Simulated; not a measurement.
# FeAs2: the cell at several levels of theory

The task here is to estimate one member of a computed series from the others.

The runs shown are made with an electronic-structure code. PAW datasets, plane waves, zero pressure. Calculated at 0 K for a non-magnetic cell.

## The structure to begin with

Space group Pnnm (No. 58), orthorhombic; a = 5.301 Å, b = 5.986 Å, c = 2.882 Å in the conventional setting, 15.24 Å³ an atom. Near Fe stand 6 As at 2.36–2.39 Å; near As stand 3 Fe at 2.36–2.39 Å and 1 As at 2.49 Å.

As a file:

```
CELL_PARAMETERS angstrom
5.30120 0.00000 0.00000
0.00000 5.98580 0.00000
0.00000 0.00000 2.88220
ATOMIC_POSITIONS crystal
Fe 0.00000 0.00000 0.00000
Fe 0.50000 0.50000 0.50000
As 0.17630 0.36240 0.00000
As 0.82370 0.63760 0.00000
As 0.67630 0.13760 0.50000
As 0.32370 0.86240 0.50000
```

Set-up of the first run:

input.yaml

```yaml
crystal:
  lattice:
    - [5.3012, 0.0, 0.0]
    - [0.0, 5.9858, 0.0]
    - [0.0, 0.0, 2.8822]
  atoms:
    - { symbol: Fe, position: [0.0, 0.0, 0.0] }
    - { symbol: Fe, position: [0.5, 0.5, 0.5] }
    - { symbol: As, position: [0.1763, 0.3624, 0.0] }
    - { symbol: As, position: [0.8237, 0.6376, 0.0] }
    - { symbol: As, position: [0.6763, 0.1376, 0.5] }
    - { symbol: As, position: [0.3237, 0.8624, 0.5] }
kpoints:
  mp_grid: { grid: [4, 4, 8] }
hamiltonian:
  xc: pbe
scf:
  occupations: { method: fermi_dirac, width: 0.02 }
relax:
  f_tol: 0.005
  cell: {}
```

Run with:

```
> dft run input.yaml --threads 4 --pin off --max-ram 9216MiB --backend cpu --events-out ev --progress --plain --runs-dir out
```

Among the steps run: Relaxation with PBE; r2SCAN: cell and atoms; Relaxation with PBEsol; Relaxation with LDA.

One of the session's tables, all rows but one given; the rest of the session is left out.

| level | a (Å) | b (Å) | c (Å) | volume (Å³/atom) |
| --- | --- | --- | --- | --- |
| PBE | 5.304 | 5.989 | 2.886 | 15.279 |
| r2SCAN | 5.250 | 5.967 | 2.872 | 14.996 |
| PBEsol | 5.244 | 5.907 | 2.840 | 14.661 |
| LDA | ? | ? | ? | ? |

Q: Estimate the row for LDA from the others.

**Answer.** a (Å): 5.203; b (Å): 5.859; c (Å): 2.822; volume (Å³/atom): 14.338. In the column «a (Å)» it is the lowest.

LDA gives the smallest cell and PBE the largest; they differ by 6.6 % in volume, a mean of 2.1 % in length.

Wall time of the runs with 6 atoms in the input: PBE relaxation, 28 s; LDA relaxation, 30 s; PBEsol relaxation, 30 s; r2SCAN relaxation, 56 s. They ran on 4 threads of Arm Neoverse N1 or Intel Xeon at 2.7 GHz. The times give a sense of scale, and aren't a controlled comparison. The hosts were shared, so the times are rough. The program was a development build.
